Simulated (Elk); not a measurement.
# Sn: computed DOS

```cif
data_structure
_symmetry_space_group_name_H-M 'Fd-3m:1'
_symmetry_Int_Tables_number 227
_cell_length_a 6.5700
_cell_length_b 6.5700
_cell_length_c 6.5700
_cell_angle_alpha 90.000
_cell_angle_beta 90.000
_cell_angle_gamma 90.000
_cell_volume 283.59
loop_
_atom_site_label
_atom_site_type_symbol
_atom_site_symmetry_multiplicity
_atom_site_Wyckoff_symbol
_atom_site_fract_x
_atom_site_fract_y
_atom_site_fract_z
_atom_site_occupancy
Sn1 Sn 8 a 0.50000 0.00000 0.50000 1
```

The runs use the primitive cell with vectors (0.000, 3.285, 3.285), (3.285, 0.000, 3.285), (3.285, 3.285, 0.000) Å, to which the k mesh refers.

It takes space group Fd-3m (No. 227, cubic). Conventional cell: a = 6.570 Å, b = 6.570 Å, c = 6.570 Å, α = 90.00°, β = 90.00°, γ = 90.00°. Sn (site symmetry -43m) is surrounded by 4 Sn at 2.84 Å.

The cell is the one relaxed in the Materials Project (mp-117), not relaxed further here; entries there can be hypothetical.

No spin–orbit coupling, which matters for the heavy atoms here.

Level of theory: DFT, PBE, all-electron APW+lo, Dirac cores, scalar-relativistic bands in Elk 11.2.3 with local patches.

Settings: a Γ-centred 8×8×8 k mesh, Fermi–Dirac smearing of 0.0544 eV, R·Kmax = 8 on the mean sphere radius, lmax = 10, no spin polarisation; no run of a second program bears this one out, and levels, gaps and moments can depend on Elk's basis and start.

States per eV and cell, averaged over 0.6 eV, from -9.6 to 5.9 eV, with energies (bin centres) from the Fermi level; empty bins are left out. The partial columns, the largest 4 alone, are parts inside the muffin-tin spheres by angular momentum, or the part between the spheres (interstitial), summed over atoms of an element.

```csv
E (eV),total,interstitial,Sn p,Sn s,Sn d
-9.4,0.63,0.28,0.01,0.33,0.00
-8.8,1.09,0.46,0.03,0.58,0.01
-8.2,1.02,0.42,0.04,0.55,0.01
-7.6,0.42,0.17,0.02,0.22,0.00
-7.1,0.25,0.10,0.02,0.13,0.00
-6.5,0.87,0.35,0.08,0.42,0.01
-5.9,0.98,0.41,0.12,0.45,0.01
-5.3,0.53,0.21,0.07,0.24,0.01
-4.8,0.33,0.13,0.05,0.15,0.00
-4.2,0.22,0.08,0.03,0.10,0.00
-3.6,0.14,0.05,0.02,0.07,0.00
-3.0,1.08,0.65,0.36,0.06,0.01
-2.4,1.72,1.01,0.63,0.06,0.02
-1.9,1.91,1.08,0.76,0.04,0.02
-1.3,1.54,0.83,0.66,0.01,0.03
-0.7,0.68,0.35,0.31,0.00,0.02
-0.1,0.14,0.07,0.07,0.00,0.00
0.5,0.13,0.07,0.03,0.04,0.00
1.0,1.02,0.55,0.23,0.20,0.03
1.6,1.95,1.12,0.44,0.31,0.07
2.2,1.22,0.73,0.30,0.13,0.05
2.8,1.27,0.78,0.35,0.07,0.07
3.3,1.79,1.10,0.50,0.09,0.10
3.9,1.46,0.91,0.41,0.04,0.09
4.5,1.68,1.04,0.46,0.05,0.11
5.1,1.33,0.79,0.41,0.04,0.08
5.7,1.49,0.88,0.46,0.05,0.08
```

Task: Which of the resolved shells contributes most within 0.3 eV of the Fermi level?

Result: Sn p, with 40 % of all states there; Sn s follows with 7 %.

Run time: the Elk run behind this (2 atoms in its input) took 41 s of wall time on one thread (processor not recorded).
